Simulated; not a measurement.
**NbC: trial inputs**

The task: vary one input for NbC at random, run each variation, and where one fails, undo its changes one group at a time.

Program: an electronic-structure code. Level of theory: DFT PBE, scalar-relativistic, plane waves, PAW for the reference; the trials change it, as their inputs show. These are calculated values, not measurements.

## (1) The system as given

Symmetry: Fm-3m, No. 225, cubic system. Conventional cell: a = 4.508 Å, b = 4.508 Å, c = 4.508 Å, α = 90.00°, β = 90.00°, γ = 90.00°. Nb (site symmetry m-3m) is surrounded by 6 C at 2.25 Å. C (site symmetry m-3m) has 6 Nb at 2.25 Å as nearest neighbours.

Coordinates:

```
Nb C
1.0
     0.00000    2.25405    2.25405
     2.25405    0.00000    2.25405
     2.25405    2.25405    0.00000
Nb C
1 1
Direct
  0.00000 0.00000 0.00000
  0.50000 0.50000 0.50000
```

Source of the structure: the Materials Project (structure only). It is taken as it stands there.

## (2) The reference input

Contents of input.yaml:

```yaml
crystal:
  lattice:
    - [0.0, 2.2540454612, 2.2540454612]
    - [2.2540454612, 0.0, 2.2540454612]
    - [2.2540454612, 2.2540454612, 0.0]
  atoms:
    - { symbol: Nb, position: [0.0, 0.0, 0.0] }
    - { symbol: C, position: [0.5, 0.5, 0.5] }
basis:
  ecutwfc: 420
kpoints:
  mp_grid: { grid: [10, 10, 10] }
hamiltonian:
  xc: pbe
scf:
  occupations: { method: gaussian, width: 0.1 }
output:
  forces: true
  stress: true
  eigenvalues: true
```

It was run beforehand and gave: -2402.1607 eV/atom at zero smearing, pressure -4.59 GPa, largest force 0.000 eV/Å, no gap on the mesh, in 6 SCF cycles and 2.2 s.

The inputs are trials, many of them unsound on purpose. Their numbers show the effect of the settings and aren't properties of the material. Energies are extrapolated to zero smearing. Many trials also carry a cap on SCF cycles, which stays when other changes are undone.

## (3) Trial 1

Edit input.yaml of step 2 so:

```diff
@@ -11,3 +11,3 @@
 kpoints:
-  mp_grid: { grid: [10, 10, 10] }
+  mp_grid: { grid: [2, 5, 8] }
 hamiltonian:
@@ -16,2 +16,4 @@
   occupations: { method: gaussian, width: 0.1 }
+  mixing: { ndim: 20, preconditioner: local_kerker }
+  max_iter: 72
 output:
@@ -20 +22,5 @@
   eigenvalues: true
+relax:
+  adjacent_minimum: "off"
+  f_tol: 0.007
+  max_steps: 5
```

Run with:

```console
$ dft run input.yaml --threads 1 --pin off --max-ram 1331MiB --backend cpu --events-out ev --progress --plain --runs-dir out
```

Log, cut to the lines that bear on the results:

```text
Warning: crystal.symmetry: narrowed to the stabiliser of the k-point mesh — unitary ops 48 → 2; excluded 46 operations that carry a point of the 2×5×8 mesh (shift [0, 0, 0]) off the mesh (the run samples exactly the mesh kpoints.mp_grid names, as under crystal.symmetry.detect: false, and [...]
Warning: output.stress: scf.convergence.dr2_threshold = 1e-7 eV (the SCF's general default) is looser than the 2e-10 eV advised for a printed stress (1e-10 eV for each atom of the cell: 2). What an SCF threshold leaves in a stress goes as its square root, and in the free energy as the [...]
Warning: RAYON_NUM_THREADS=1 ignored (pool sized by the plan → 1); use --threads N
[...]
Pseudopotentials: kind: paw
Pseudopotential: Nb, paw, valence charge 13, recommended cutoff 420 eV (normal), Nb.paw
Pseudopotential: C, paw, valence charge 4, recommended cutoff 420 eV (normal), C.paw
Functional definition: PBE
[...]
Crystal: 2 atoms, lattice volume = 22.904 Å³
Basis set: ecut = 420 eV, 459 PW (Γ), exchange–correlation on 48×48×48 points (8 copies of the dense FFT grid, shifted against one another)
Bands: 13, of which v1, the nominal top of the filled ones, is band 9 counted from 1 (8 counted from 0)
Symmetry: 2 space group operations
k-points: 42 of 80
[...]
SCF iter   1: F=—  HF=-4804.157555 eV  |F-HF|=—  |Δ(HF+E_count)|=         —  Δρ=1.36e-2  dr2=5.74e-2  ethr=1.77e-3  ⟨swp⟩=5.0  Hψ=2773  notcnv=0
[...]
SCF iter   6: F=-4804.145932 eV  HF=-4804.145932 eV  |F-HF|=2.05e-10  |Δ(HF+E_count)|=   1.78e-8  Δρ=3.40e-6  dr2=1.80e-9  ethr=5.88e-10  ⟨swp⟩=6.2  Hψ=2447  notcnv=0
[...]
relax step   1: F+E_penalty+E_count = -4804.14593185 eV  Δ(F+E_penalty+E_count) = +0.000e0 eV  max|allowed force component| = 0.000e0 eV/Å  Δτ_max = 0.0000 Å  (6 SCF iters, accepted)
SCF converged after 6 iterations
Free energy (F): -4804.145932 eV
[...]
E sigma→0 (E₀):  -4804.143991 eV
Entropy (-TS):   -0.003882 eV (-1.941 meV/atom)
Fermi energy:    18.164091 eV
[...]
--- Forces (eV/Å), atoms counted from 1 ---
  atom   1  Nb     0.00000000     0.00000000     0.00000000
  atom   2  C      0.00000000     0.00000000     0.00000000
[...]
--- Stress (GPa, compression-positive) ---
      -10.955086      -0.100573      -0.307615
       -0.100573      -0.416652      -0.934560
       -0.307615      -0.934560       2.077173
  P = ⅓ Tr σ = -3.0982 GPa (-30.982 kbar)
--- Band table (eV; the first three rows and the last of 42) ---
  k-point 0: bands = ["-37.5717", "-13.3277", "-13.3071", "-13.2837", "5.0101", "16.9584", "16.9656", "16.9805", "18.1225", "18.1369", "18.1437", "18.5641", "18.5724"]
[...]
--- Relaxed structure (1 steps of the walk, 1 accepted, 0 SCFs on fresh bases) ---
  F+E_penalty+E_count = -4804.14593185 eV   max|allowed force component| = 0.000e0 eV/Å
  atoms:
    - { symbol: Nb, position: [0.0, 0.0, 0.0] }
    - { symbol: C, position: [0.5, 0.5, 0.5] }
```

Wall time 2.6 s (1 thread of an x86-64 CPU, shared host); peak memory 0.3 GiB.

The relaxation ends after 1 steps and 6 SCF iterations, 0.00 meV per atom under its start, at 11.45 Å³/atom: energy 88.7 meV per atom above the reference, pressure -3.10 GPa, no gap on the mesh. It warns that the mesh lowers the symmetry.

## (4) Trial 2

Edit input.yaml of step 2 so:

```diff
@@ -9,3 +9,3 @@
 basis:
-  ecutwfc: 420
+  ecutwfc: 350
 kpoints:
@@ -13,5 +13,9 @@
 hamiltonian:
-  xc: pbe
+  xc: pw92
+  hubbard: { sites: [{ species: Nb, l: p, u_eff: 3.0, u: 4.0 }] }
 scf:
-  occupations: { method: gaussian, width: 0.1 }
+  occupations: { method: methfessel_paxton, width: 0.011 }
+  mixing: { beta: 0.41 }
+  initial_density: { chi_scale: 0, normalization: atom }
+  max_iter: 50
 output:
@@ -20 +24,2 @@
   eigenvalues: true
+spin: 2
```

Run with:

```console
$ dft run input.yaml --threads 1 --pin off --max-ram 1331MiB --backend cpu --events-out ev --progress --plain --runs-dir out
```

Log:

```text
Error: YAML parse error: error: line 25 column 1: unknown field `spin`, expected one of crystal, accuracy, basis, kpoints, hamiltonian, magnetization, projection, total_charge, correlation, batch, efield, external_charges, scf, relax, neb, saddle, md, ramp, phonons, dielectric, real_time, elastic, magnetic_configurations, gw, evaluate, workflow, output, checkpoint, execution
  --> <input>:25:1
   |
23 |   stress: true
24 |   eigenvalues: true
25 | spin: 2
   | ^ unknown field `spin`, expected one of crystal, accuracy, basis, kpoints, hamiltonian, magnetization, projection, total_charge, correlation, batch, efield, external_charges, scf, relax, neb, saddle, md, ramp, phonons, dielectric, real_time, elastic, magnetic_configurations, gw, evaluate, workflow, output, checkpoint, execution
```

Wall time 0.03 s (1 thread, shared host); peak memory 0.05 GiB.

The program refuses the input.

## (5) Trial 2, without the unknown key

Edit input.yaml of step 4 so:

```diff
@@ -24,2 +24 @@
   eigenvalues: true
-spin: 2
```

Run with:

```console
$ dft run input.yaml --threads 1 --pin off --max-ram 1331MiB --backend cpu --events-out ev --progress --plain --runs-dir out
```

Log:

```text
Error: inconsistent input (hamiltonian.hubbard.sites[].u_eff, hamiltonian.hubbard.sites[].u, hamiltonian.hubbard.sites[].exx): hamiltonian.hubbard: set exactly one of `u_eff:` (Dudarev), `u:`/`j:` (Liechtenstein), or `exx:` (on-site exact exchange) on an entry
```

Run time: 0.43 s. Hardware: 1 thread, shared host; peak memory 0.09 GiB.

The program refuses the input.

## (6) Trial 2, with the Hubbard term set back

Edit input.yaml of step 5 so:

```diff
@@ -14,3 +14,2 @@
   xc: pw92
-  hubbard: { sites: [{ species: Nb, l: p, u_eff: 3.0, u: 4.0 }] }
 scf:
```

Run with:

```console
$ dft run input.yaml --threads 1 --pin off --max-ram 1331MiB --backend cpu --events-out ev --progress --plain --runs-dir out
```

Log, cut to the lines that bear on the results:

```text
Warning: basis.ecutwfc = 350 eV is below the records' recommended 420 eV, and the density's cutoff is lower with it unless basis.ecutrho_ratio is high enough to keep the records' density cutoff: compare with a run at a higher cutoff
Warning: RAYON_NUM_THREADS=1 ignored (pool sized by the plan → 1); use --threads N
[...]
Pseudopotentials: kind: paw
Pseudopotential: Nb, paw, valence charge 13, recommended cutoff 420 eV (normal), Nb.paw
Pseudopotential: C, paw, valence charge 4, recommended cutoff 420 eV (normal), C.paw
Functional definition: SPW92
[...]
Crystal: 2 atoms, lattice volume = 22.904 Å³
Basis set: ecut = 350 eV, 331 PW (Γ)
Bands: 13, of which v1, the nominal top of the filled ones, is band 9 counted from 1 (8 counted from 0)
Symmetry: 48 space group operations
Space group: Fm-3m (ITA 225), of the structure as read, at distance tolerance 2.8e-5 Å
k-points: 47 of 1000
[...]
SCF iter  10: F=-4686.750057 eV  HF=-4686.750057 eV  |F-HF|=5.46e-12  |Δ(HF+E_count)|=   1.08e-9  S|Δr|=    0.00e0  Δρ=1.42e-7  dr2=6.30e-12  ethr=2.57e-11  ⟨swp⟩=1.4  Hψ=1741  notcnv=0
[...]
SCF converged after 10 iterations
Stability not checked: this state was not tested for a lower state beside it, because cold or Methfessel-Paxton smearing, or corrected tetrahedra, fill the levels in a way that the test cannot read (fill_not_monotonic; see scf.lower_state_search)
Free energy (F): -4686.750057 eV
[...]
E sigma→0 (E₀):  -4686.750043 eV
Entropy (-TS):   -0.000053 eV (-0.027 meV/atom)
Fermi energy:    17.804807 eV
[...]
--- Forces (eV/Å), atoms counted from 1 ---
  atom   1  Nb    -0.00000000     0.00000000     0.00000000
  atom   2  C      0.00000000    -0.00000000     0.00000000
[...]
--- Stress (GPa, compression-positive) ---
      -16.253187       0.000000      -0.000000
        0.000000     -16.253187       0.000000
        0.000000      -0.000000     -16.253187
  P = ⅓ Tr σ = -16.2532 GPa (-162.532 kbar)
--- Band table (eV; the first three rows and the last of 47) ---
  k-point 0: bands = ["-37.6471", "-13.4400", "-13.4400", "-13.4400", "4.8127", "16.6846", "16.6846", "16.6846", "17.7864", "17.7864", "17.7864", "18.3011", "18.3011"]
[...]
```

Wall time 2.5 s (1 thread of an x86-64 CPU, shared host); peak memory 0.27 GiB.

The run converges in 10 SCF iterations on 47 irreducible k-points: pressure -16.25 GPa, no gap on the mesh. It warns that the cutoff lies under the recommended one.

## (7) Trial 3

Contents of input.yaml:

```yaml
crystal:
  lattice:
    - [0.0, 2.3683651798, 2.3683651798]
    - [2.3683651798, 0.0, 2.3683651798]
    - [2.3683651798, 2.3683651798, 0.0]
  atoms:
    - { symbol: Nb, position: [0.0, 0.0, 0.0] }
    - { symbol: C, position: [0.5, 0.5, 0.5] }
total_charge: 1
basis:
  ecutwfc: "36 Ry"
kpoints:
  mp_grid: { grid: [4, 4, 4], shift: [0, 0, 0.5] }
hamiltonian:
  xc: revpbe
  hubbard: { sites: [{ species: Nb, l: d, u_eff: 1.1 }], projectors: atomic }
scf:
  occupations: { method: gaussian, width: 0.071 }
  mixing: { beta: 0.5, globalisation: backtrack }
  max_iter: 30
  convergence: { dr2_threshold: "1e-4 eV" }
output:
  forces: true
  stress: true
  eigenvalues: true
```

Run with:

```console
$ dft run input.yaml --threads 1 --pin off --max-ram 1331MiB --backend cpu --events-out ev --progress --plain --runs-dir out
```

Log, cut to the lines that bear on the results:

```text
Warning: crystal.symmetry: narrowed to the stabiliser of the k-point mesh — unitary ops 48 → 12; excluded 36 operations that carry a point of the 4×4×4 mesh (shift [0, 0, 0.5]) off the mesh (the run samples exactly the mesh kpoints.mp_grid names, as under crystal.symmetry.detect: false, [...]
Warning: scf.convergence.dr2_threshold = 1e-4 eV is looser than this run's default, which is 1e-7 eV or tighter. The error in the forces grows as the threshold's square root, so leave the key out unless less accurate forces are enough
Warning: output.stress: scf.convergence.dr2_threshold = 1e-4 eV is looser than the 2e-10 eV advised for a printed stress (1e-10 eV for each atom of the cell: 2). What an SCF threshold leaves in a stress goes as its square root, and in the free energy as the threshold itself, and one [...]
Warning: RAYON_NUM_THREADS=1 ignored (pool sized by the plan → 1); use --threads N
[...]
Pseudopotentials: kind: paw
Pseudopotential: Nb, paw, valence charge 13, recommended cutoff 420 eV (normal), Nb.paw
Pseudopotential: C, paw, valence charge 4, recommended cutoff 420 eV (normal), C.paw
Functional definition: revPBE
[...]
Crystal: 2 atoms, lattice volume = 26.569 Å³
Basis set: ecut = 489.804952427784 eV, 645 PW (Γ), exchange–correlation on 50×50×50 points (8 copies of the dense FFT grid, shifted against one another)
Bands: 12, of which v1, the nominal top of the filled ones, is band 8 counted from 1 (7 counted from 0)
Symmetry: 12 space group operations
k-points: 10 of 64
[...]
SCF iter   1: F=—  HF=-4823.654999 eV  |F-HF|=—  |Δ(HF+E_count)|=         —  Δρ=1.06e-1  dr2=3.50e0  ethr=3.10e-3  ⟨swp⟩=5.8  Hψ=627  notcnv=0
[...]
SCF iter   6: F=-4823.209340 eV  HF=-4823.209351 eV  |F-HF|=1.07e-5  |Δ(HF+E_count)|=   5.44e-5  Δρ=2.36e-4  dr2=1.62e-5  ethr=1.88e-7  ⟨swp⟩=3.1  Hψ=602  notcnv=0
[...]
SCF converged after 6 iterations
Stability not checked: this state was not tested for a lower state beside it, because the mixer in use, unlike msr1, does not test its closes by its own steps (another_mixer; see scf.mixing.algorithm and scf.lower_state_search)
Free energy (F): -4823.209340 eV
[...]
E sigma→0 (E₀):  -4823.209340 eV
Fermi energy:    14.020528 eV
[...]
--- Forces (eV/Å), atoms counted from 1 ---
  atom   1  Nb    -0.00000000     0.00000000    -0.00000000
  atom   2  C      0.00000000     0.00000000     0.00000000
[...]
--- Stress (GPa, compression-positive) ---
       -5.477814      -1.833907       1.833907
       -1.833907      -5.477814       1.833907
        1.833907       1.833907      -5.477814
  P = ⅓ Tr σ = -5.4778 GPa (-54.778 kbar)
--- Band table (eV; the first three rows and the last of 10) ---
  k-point 0: bands = ["-41.0974", "-16.9364", "-16.8540", "-16.8540", "3.5073", "13.4385", "13.6199", "13.6199", "14.9597", "14.9597", "15.9425", "17.5221"]
[...]
Occupation matrices written to <dir>
```

Run time: 2 s. Hardware: 1 thread of an x86-64 CPU, shared host; peak memory 0.28 GiB.

The run converges in 6 SCF iterations on 10 irreducible k-points: pressure -5.48 GPa (with the neutralising background of the charged cell), gap between the k-points 0.80 eV. It warns that the SCF threshold is loose for the forces; that the mesh lowers the symmetry; that the typed SCF threshold is loose for the stress. Under a U the state reached may not be the lowest.

## (8) Results

```
trial                                                                                                                                       keys drawn  first outcome                          set back  last run, energy against the reference (per atom)  its CPU time
    1                                                                                                               the k-points, the mixing, the task      converged                              none                                           88.7 meV         2.5 s
    2                                           the Hubbard term, the wavefunction cutoff, the mixing, the occupations, an unknown key, the functional        refused  an unknown key, the Hubbard term                                                n/a         2.5 s
    3  the Hubbard term, the structure, the charge, the wavefunction cutoff, the SCF limits, the k-points, the mixing, the occupations, the functional      converged                              none                                                n/a         1.9 s
```

Of the 3 drawn inputs in this table 2 converged at once. Energies (at zero smearing) are compared only where functional, U, dispersion, potentials, charge, fields and number of atoms are the reference's. The inputs are trials, many of them unsound on purpose. Their numbers show the effect of the settings and aren't properties of the material.
